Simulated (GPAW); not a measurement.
# NbB2 (P6/mmm) in GPAW: single point with PBE+U

Aim: the single point of NbB2 with PBE+U.

Program: GPAW 26.7.0. These are calculated values, not measurements. Logs are shortened: lines on timing, memory, paths and dates and some standing lists are left out, and cuts for length are marked. The log counts tension as positive stress, the text compression.

## 1. The crystal as given

The structure is hexagonal, space group P6/mmm (No. 191). Conventional cell: a = 3.086 Å, b = 3.086 Å, c = 3.306 Å, α = 90.00°, β = 90.00°, γ = 120.00°. Nb (site symmetry 6/mmm) has 12 B at 2.43 Å as nearest neighbours. B (site symmetry -6m2) has 3 B at 1.78 Å as nearest neighbours.

## 2. Single point, PBE+U

The input, run.py:

```python
from ase.dft.bandgap import bandgap
from ase.io import read, write
from ase.units import GPa
from gpaw import GPAW, PW

atoms = read('NbB2.cif')

calc = GPAW(mode=PW(550),
            xc='PBE',
            kpts={'size': (8, 8, 7), 'gamma': True},
            occupations={'name': 'fermi-dirac', 'width': 0.05},
            setups={'Nb': '5:d,1.0'},
            nbands=-12,
            maxiter=120,
            txt='gpaw.txt')
atoms.calc = calc
energy = atoms.get_potential_energy()
forces = atoms.get_forces()
stress = atoms.get_stress()
calc.write('gs.gpw')
write('result.traj', atoms)
print(f'Energy: {energy:.6f} eV')
print('Forces (eV/A):')
print(forces.round(4))
print('Stress (GPa):', (stress / GPa).round(3))
print('Fermi level:', round(calc.get_fermi_level(), 4), 'eV')
print(f'Gap: {bandgap(calc)[0]:.4f} eV, direct: {bandgap(calc, direct=True)[0]:.4f} eV')
```

The input, NbB2.cif:

```cif
data_NbB2
_cell_length_a 3.08600000
_cell_length_b 3.08600000
_cell_length_c 3.30600000
_cell_angle_alpha 90.00000000
_cell_angle_beta 90.00000000
_cell_angle_gamma 120.00000000
_space_group_name_H-M_alt 'P6/mmm'
_space_group_name_Hall '-P 6 2'
_space_group_IT_number 191
loop_
_space_group_symop_operation_xyz
'x,y,z'
'-x,-y,-z'
'x-y,x,z'
'-x+y,-x,-z'
'-y,x-y,z'
'y,-x+y,-z'
'-x,-y,z'
'x,y,-z'
'-x+y,-x,z'
'x-y,x,-z'
'y,-x+y,z'
'-y,x-y,-z'
'-y,-x,-z'
'y,x,z'
'-x,-x+y,-z'
'x,x-y,z'
'-x+y,y,-z'
'x-y,-y,z'
'y,x,-z'
'-y,-x,z'
'x,x-y,-z'
'-x,-x+y,z'
'x-y,-y,-z'
'-x+y,y,z'
loop_
_atom_site_label
_atom_site_type_symbol
_atom_site_symmetry_multiplicity
_atom_site_Wyckoff_symbol
_atom_site_fract_x
_atom_site_fract_y
_atom_site_fract_z
_atom_site_occupancy
Nb1 Nb 1 a 0.0000000000 0.0000000000 0.0000000000 1
B1 B 2 d 0.6666666667 0.3333333333 0.5000000000 1
```

Potentials or basis: GPAW PAW data sets (gpaw-data 1.2.1), other valence, pw.

Command:

```console
$ OMP_NUM_THREADS=1 python run.py
```

gpaw.txt:

```text
__  _  _
 | _ |_)|_||  |
 |__||  | ||/\| - 26.7.0

Input parameters:
  mode=PW(ecut=550.0),
  kpts=MonkhorstPack(size=(8, 8, 7), gamma=True),
  maxiter=120,
  nbands=-12,
  occupations=Occupations(name='fermi-dirac', width=0.05),
  setups={'Nb': '5:d,1.0'},
  xc=XC(name='PBE')

Diagonalizing LCAO Hamiltonian
Converting LCAO to pw mode

         B  B

       Nb

Atoms  # Å, Bohr magnetons
|   | symbol |         x |        y |        z |    initial magnetic moments |
|---|--------|-----------|----------|----------|-----------------------------|
| 0 |     Nb |  0.000000 | 0.000000 | 0.000000 | ( 0.0000,  0.0000,  0.0000) |
| 1 |      B |  1.543000 | 0.890851 | 1.653000 | ( 0.0000,  0.0000,  0.0000) |
| 2 |      B | -0.000000 | 1.781703 | 1.653000 | ( 0.0000,  0.0000,  0.0000) |

Unit cell  # Å
| periodic |         x |        y |        z |  lengths |     angles |
|----------|-----------|----------|----------|----------|------------|
|      yes |  3.086000 | 0.000000 | 0.000000 | 3.086000 |  90.000000 |
|      yes | -1.543000 | 2.672554 | 0.000000 | 3.086000 |  90.000000 |
|      yes |  0.000000 | 0.000000 | 3.306000 | 3.306000 | 120.000000 |

Number of symmetries: 24
Symmetry operations  # r_c * U_cc + t_c -> r_c
|    | kind |            matrix            |
|----|------|------------------------------|
|  0 |  σ   |  1, 1, 0,  0,-1, 0,  0, 0, 1 |
|  1 |  C2  |  1, 1, 0,  0,-1, 0,  0, 0,-1 |
|  2 |  C6  |  1, 1, 0, -1, 0, 0,  0, 0, 1 |
|  3 |  S6  |  1, 1, 0, -1, 0, 0,  0, 0,-1 |
|  4 |  E   |  1, 0, 0,  0, 1, 0,  0, 0, 1 |
|  5 |  σ   |  1, 0, 0,  0, 1, 0,  0, 0,-1 |
|  6 |  σ   |  1, 0, 0, -1,-1, 0,  0, 0, 1 |
|  7 |  C2  |  1, 0, 0, -1,-1, 0,  0, 0,-1 |
|  8 |  σ   |  0, 1, 0,  1, 0, 0,  0, 0, 1 |
|  9 |  C2  |  0, 1, 0,  1, 0, 0,  0, 0,-1 |
| 10 |  C3  |  0, 1, 0, -1,-1, 0,  0, 0, 1 |
| 11 |  S3  |  0, 1, 0, -1,-1, 0,  0, 0,-1 |
| 12 |  C6  |  0,-1, 0,  1, 1, 0,  0, 0, 1 |
| 13 |  S6  |  0,-1, 0,  1, 1, 0,  0, 0,-1 |
| 14 |  σ   |  0,-1, 0, -1, 0, 0,  0, 0, 1 |
| 15 |  C2  |  0,-1, 0, -1, 0, 0,  0, 0,-1 |
| 16 |  σ   | -1, 0, 0,  1, 1, 0,  0, 0, 1 |
| 17 |  C2  | -1, 0, 0,  1, 1, 0,  0, 0,-1 |
| 18 |  C2  | -1, 0, 0,  0,-1, 0,  0, 0, 1 |
| 19 |  i   | -1, 0, 0,  0,-1, 0,  0, 0,-1 |
| 20 |  C3  | -1,-1, 0,  1, 0, 0,  0, 0, 1 |
| 21 |  S3  | -1,-1, 0,  1, 0, 0,  0, 0,-1 |
| 22 |  σ   | -1,-1, 0,  0, 1, 0,  0, 0, 1 |
| 23 |  C2  | -1,-1, 0,  0, 1, 0,  0, 0,-1 |

BZ-sampling:
  Number of BZ points: 448
  Number of IBZ points: 40

  Monkhorst-Pack size: [8, 8, 7]
  Monkhorst-Pack shift: [0.0625, 0.0625, 0.0]

K-points  # in reciprocal-cell coordinates
|     |                                coordinates |     weight |
|-----|--------------------------------------------|------------|
|   0 | (  0.00000000,   0.00000000,   0.00000000) | 0.00223214 |
|   1 | (  0.00000000,   0.00000000,   0.14285714) | 0.00446429 |
|   2 | (  0.00000000,   0.00000000,   0.28571429) | 0.00446429 |
|   3 | (  0.00000000,   0.00000000,   0.42857143) | 0.00446429 |
|   4 | (  0.12500000,   0.00000000,   0.00000000) | 0.01339286 |
|   5 | (  0.12500000,   0.00000000,   0.14285714) | 0.02678571 |
|   6 | (  0.12500000,   0.00000000,   0.28571429) | 0.02678571 |
|   7 | (  0.12500000,   0.00000000,   0.42857143) | 0.02678571 |
|   8 | (  0.25000000,  -0.12500000,   0.00000000) | 0.01339286 |
|   9 | (  0.25000000,  -0.12500000,   0.14285714) | 0.02678571 |
| ... |                                            |            |
|  39 | (  0.50000000,   0.50000000,   0.42857143) | 0.01339286 |

Plane wave coefficients: 812
Cutoff: 550.0 eV

Spin-components: 1 (collinear spins)
Bands:           17
Projectors:      16
Spin-degeneracy: 2
Datatype:        complex128

Parallelization:
  kpt:    1
  domain: 1
  band:   1

Density:
  Valence electrons: 11.0
  Components: 1
  Grid points: [18 18 18]
  Charge: 0.0  # |e|

Potential:
  Grid points: [18 18 18]

species:
  Nb:
    name:    Niobium
    Z:       41.0
    valence: 5
    core:    36
    charge:  0.0  # [|e|]
    Hubbard: {U: 1.0,  # eV
              l: 2,
              scale: True}
    compensation charges:
      type: gauss
      rc: 0.44  # [Å]
      lmax: 2
    cutoffs:
      filter: 2.73  # [Å]
      core: 3.66  # [Å]
    projectors
    | kind |    occ | energy [eV] | rcut [Å] |
    |------|--------|-------------|----------|
    |   5s |  1.000 |      -3.980 |    1.535 |
    |   5p |  0.000 |      -1.112 |    1.535 |
    |   4d |  4.000 |      -3.041 |    1.376 |
    |    s |        |      23.232 |    1.535 |
    |    p |        |      26.100 |    1.535 |
    |    d |        |      24.171 |    1.376 |

    Using partial waves for Nb as LCAO basis

  B:
    name:    Boron
    Z:       5.0
    valence: 3
    core:    2
    charge:  0.0  # [|e|]
    compensation charges:
      type: gauss
      rc: 0.20  # [Å]
      lmax: 2
    cutoffs:
      filter: 1.14  # [Å]
      core: 1.38  # [Å]
    projectors
    | kind |    occ | energy [eV] | rcut [Å] |
    |------|--------|-------------|----------|
    |   2s |  2.000 |      -9.443 |    0.635 |
    |   2p |  1.000 |      -3.606 |    0.635 |
    |    s |        |      17.768 |    0.635 |
    |    p |        |      23.605 |    0.635 |
    |    d |        |       0.000 |    0.635 |

    Using partial waves for B as LCAO basis

Reference energy: -105245.126917  # eV

eigensolver:
  PPCG
  Converge bands: occupied
  niter=2

density mixing:
  MSR1-Mixer
  Pratt-step length: 0.05
  Maximum mixing coefficient: 0.75
  Old densities: 10
  SVD Regularization: 0.005
  Good broyden scale: 1.0
  Trust region scale: 1.0
  Backstep threshold: 4.0
  History deletion threshold: 6.0
  Fourier metric: weight=20.0, sigma=0.015

occupation numbers:
  Fermi-Dirac:
    width: 0.0500  # eV

poisson solver:
  ecut: 4400.0  # eV

xc functional:
  name: PBE with 2 nearest neighbor stencil

convergence criteria:
- Maximum [total energy] change in last 3 cyles: 0.0005 eV / valence electron
- Maximum integral of absolute [dens]ity change: 0.0001 electrons / valence electron
- Maximum integral of absolute [eigenst]ate change: 4e-08 eV^2 / valence electron
maximum number of iterations: 120

SCF iterations
|iter     | |      energy | eigst |  dens |
|---------|-|-------------|-------|-------|
|iter:   1| |  -27.824666 | +0.22 |       |
|iter:   2| |  -26.886045 | -1.90 | -0.55 |
|iter:   3| |  -24.266320 | -1.18 | -0.62 |
|iter:   4| |  -24.259343 | -2.04 | -1.61 |
|iter:   5| |  -24.267417 | -2.50 | -1.92 |
|iter:   6| |  -24.270715 | -3.09 | -2.29 |
|iter:   7| |  -24.270628c| -4.67 | -2.85 |
|iter:   8| |  -24.270616c| -5.79 | -3.45 |
|iter:   9| |  -24.270616c| -7.05 | -4.27c|
|iter:  10| |  -24.270616c| -7.62c| -4.85c|

Converged in 10 steps
Energy contributions relative to reference atoms: (reference = -105245.126917)

Energy contributions:
  Kinetic:          12.763454
  Coulomb:         -14.922619
  Zero:              0.478755
  External:          0.000000
  Xc:              -22.585446
  Entropy:          -0.009520
  Spinorbit:         0.000000
  ----------------------------
  Free energy:     -24.275376
  Extrapolated:    -24.270616

dipole moment: (-4.170212, -7.223020, -8.935011)  # |e|*Ang

Fermi level: 13.223
Eigenvalues  # (at kpt = [0.000, 0.000, 0.000])
| band index |      eig [eV] | occ [0-2] |
|------------|---------------|-----------|
|          0 |        -1.257 |     2.000 |
|          1 |         8.828 |     2.000 |
|          2 |         8.828 |     2.000 |
|          3 |         8.883 |     2.000 |
|          4 |        10.000 |     2.000 |
|          5 |        14.468 |     0.000 |
|          6 |        14.468 |     0.000 |
|          7 |        16.322 |     0.000 |
|          8 |        16.322 |     0.000 |
|          9 |        17.669 |     0.000 |
|         10 |        17.669 |     0.000 |
|         11 |        17.923 |     0.000 |
|         12 |        20.880 |     0.000 |
|        ... |               |           |
|         16 |        27.836 |     0.000 |

No gap
No difference between direct/indirect transitions

Forces  # eV/Ang
|        x |       y |       z |
|----------|---------|---------|
|  0.00000 | 0.00000 | 0.00000 |  # Nb   0
|  0.00000 | 0.00000 | 0.00000 |  # B    1
| -0.00000 | 0.00000 | 0.00000 |  # B    2

Stress tensor  # eV/Ang^3
|         x |         y |         z |
|-----------|-----------|-----------|
| -0.071754 |  0.000000 |  0.000000 |
|  0.000000 | -0.071754 |  0.000000 |
|  0.000000 |  0.000000 | -0.095799 |

# Writing to gs.gpw (mode='')
```

Wall time 23 s (1 thread of Arm Neoverse N1, shared host); peak memory 0.14 GiB.

The run converged, but some of its settings lie outside the range that counts as converged, so its numbers aren't taken as properties of the crystal.

Results:

```
Free energy            : -24.2754 eV
Pressure               : 12.8 GPa
Band gap on the k mesh : none (metal or under the smearing width)
```

Caveat: the cutoff is short for stress and forces, so pressures can be off by a GPa or more; U without spin polarisation on a metal has little footing; the U is typed as a test and isn't derived for this compound.
